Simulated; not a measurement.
Level of theory: DFT PBE, scalar-relativistic, plane waves, PAW. Settings: cutoff 420 eV, Γ-centred meshes spaced at most about 0.3 Å⁻¹, and about 0.25 Å⁻¹ or finer for metals (2π included), Gaussian smearing. No spin polarisation.

Temperature and zero-point effects are left out.

**Question.** Order these relaxed structures of K2Sn2O3 by energy, lowest first, with the energy over the lowest of them.
A.

Space group P-3m1 (No. 164). a = 4.044 Å, b = 4.044 Å, c = 13.323 Å, α = 90.00°, β = 90.00°, γ = 120.00°
```tsv
atom	site	symmetry	x	y	z
K	2c	3m.	0.0000	0.0000	0.1661
Sn	2d	3m.	0.3333	0.6667	0.3992
O	2d	3m.	0.3333	0.6667	0.5581
O	1a	-3m.	0.0000	0.0000	0.0000
```

B.

Space group I2_13 (No. 199). a = 8.510 Å, b = 8.510 Å, c = 8.510 Å, α = 90.00°, β = 90.00°, γ = 90.00°
```json
{"atom": "K", "site": "8a", "symmetry": ".3.", "x": "0.2413", "y": "0.7587", "z": "0.2587"}
{"atom": "Sn", "site": "8a", "symmetry": ".3.", "x": "0.0061", "y": "0.0061", "z": "0.0061"}
{"atom": "O", "site": "12b", "symmetry": "2..", "x": "0.7500", "y": "0.4792", "z": "0.5000"}
```

**Answer.** B (0 meV/atom), A (757 meV/atom). Counting O atoms around K and Sn (those within 1.25 times the shortest such distance or 1.15 times the sum of covalent radii, 1.27 where that leaves under three; a plus sign parts nearer from farther groups): B has K 6, Sn 3; A has K 1, Sn 1+3. Origin: A, invented; B, reached from a Materials Project cell.

Cells relaxed within their symmetry can be saddle points. Some structure types and database cells were kept out of the candidates from the start, so a known form may be missing.
